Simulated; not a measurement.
# AgAsSe2: what symmetry allows forces and stress to be

```
Ag As Se
1.0
     1.95750    1.13016    6.79200
    -1.95750    1.13016    6.79200
     0.00000   -2.26033    6.79200
Ag As Se
1 1 2
Cartesian
  0.0000 0.0000 10.1880
  0.0000 0.0000 0.0900
  0.0000 0.0000 5.2978
  0.0000 0.0000 15.0782
```

These are results of DFT PBE, scalar-relativistic, plane waves, PAW, not measurements.

Plane waves to 420 eV, a k mesh through Γ of 12×12×12 on the computed 4-atom cell and Gaussian smearing (0.10 eV); no spin polarisation.

This distorted cell has space group R3m, with 6 operations.

Question: Without a calculation: in which directions can each atom feel a force?

Answer: A force must be left unchanged by every operation that keeps its atom in place, so it lies in the space that those operations leave fixed. Atoms that the group maps onto each other feel forces of one size.
```
atom site symmetry operations at the site equivalent to atom allowed force (Cartesian)
 Ag1             3m                       6                   1   along (0.00, 0.00, 1.00)
 As2             3m                       6                   2   along (0.00, 0.00, 1.00)
 Se3             3m                       6                   3   along (0.00, 0.00, 1.00)
 Se4             3m                       6                   4   along (0.00, 0.00, 1.00)
```

That leaves 4 independent force components of 12, tied by 1 condition that the forces sum to zero, so 3 remain. A relaxation in this cell that keeps the symmetry moves the atoms in these directions alone.

Question: And the stress tensor?

Answer: It must be invariant under the point group, which leaves 2 independent components: yz, xz, xy vanish; xx = yy.

Question: Do the computed values obey this?

Answer: Yes. Forces (eV/Å):
```
Ag1  0.000  0.000  0.178
As2  0.000  0.000 -0.746
Se3  0.000  0.000 -0.347
Se4  0.000  0.000  0.915
```

Stress (GPa, compression positive, xx yy zz yz xz xy): -0.31 -0.31 -0.91 0.00 0.00 0.00. The program imposes the same operations on density, forces and stress, so this confirms the analysis and is no independent test of the calculation.

Time and hardware: the PBE single point behind this (4 atoms in its input) needed 56 s (wall time) on one thread (processor not recorded). The program was a development build.
